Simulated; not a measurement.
**Defect calculation, host Si**

The calculation used DFT PBEsol, scalar-relativistic, plane waves, PAW. Run with 420 eV cutoff, 3×3×3 k-mesh, Gaussian smearing of 0.02 eV, collinear spin.

Host crystal, relaxed:

```
Si
1.0
     0.00000    2.71692    2.71692
     2.71692    0.00000    2.71692
     2.71692    2.71692    0.00000
Si
2
Direct
  0.25000 0.25000 0.25000
  0.00000 0.00000 0.00000
```

Supercell of 32 atoms, rows in host cell vectors: 3 -1 -1; -1 3 -1; -1 -1 3. Atoms relax at the host's cell, keeping the symmetry that the supercell leaves at the site. The cell is small, so energies carry finite-size errors of tenths of an eV. The host's Kohn–Sham gap is 0.46 eV. Atoms are taken from and returned to the elements' standard states. Charged cells are corrected for image charges with the computed static dielectric tensor (mean 13.3) and aligned with the host's potential at far atoms (alignment terms reach 0.07 eV; the program doubts the alignment in some charges, where it is up to 0.07 eV). No band-filling term is added, and the Fermi level counts from the host's valence band top.

The defect is a foreign atom on a Si site at (0.250, 0.250, 0.250) of the host cell.

| charge | E_f at the valence band top (eV) | over the neutral state (eV) | moment (μB) | largest move (Å) | atoms near the site |
| --- | --- | --- | --- | --- | --- |
| +1 | 1.75 | 0.13 | 0.33 | 0.09 | 4 Si at 2.27 Å |
| 0 | 1.62 | 0.00 | 0.67 | 0.12 | 4 Si at 2.24 Å |
| -1 | 1.88 | 0.26 | 1.69 | 0.13 | 4 Si at 2.22 Å |

Among the charges computed the stable one is 0 at the valence band top, changing to -1 at 0.26 eV. In charge +1 the extra carrier would gain by moving to a band edge of the host, so it isn't bound in the gap. In charge +1, 0, -1 the cell has partly filled bands: a level of the defect may be part filled, the carrier may sit in the host's bands, or levels may cross between the k points, so transitions that involve it are doubtful. Fractional moments come from partly filled bands of the small cell.

(1) Which element is it? Judge by the nearest distance in charge 0 and covalent radii.
A. Ca
B. Sr
C. Ni
D. Cr
E. W

Results:

(1) C. The nearest neighbour is Si at 2.24 Å, and the summed covalent radii with Si are 2.87 Å for Ca, 2.50 Å for Cr, 2.35 Å for Ni, 3.06 Å for Sr, 2.73 Å for W, so Ni fits best. Bonds can miss such sums by a tenth of an ångström or more.

Time and hardware: 6 of the runs behind this took 0.85 s to 2.2 min of wall time each (median 58 s), on 1 to 4 threads of Arm Neoverse V2 (where recorded). Of these: PBEsol single point, 5.3 s on 4 threads; PBEsol relaxation (3 runs), 99 s to 2.2 min each on 4 threads. Launch command of the longest: `dft run input.yaml --threads 4 --pin off --max-ram 6144MiB --backend cpu --events-out ev --progress --plain --runs-dir out`. The times give a sense of scale, and aren't a controlled comparison. Some machines were shared, so the times are rough. The program was a development build.
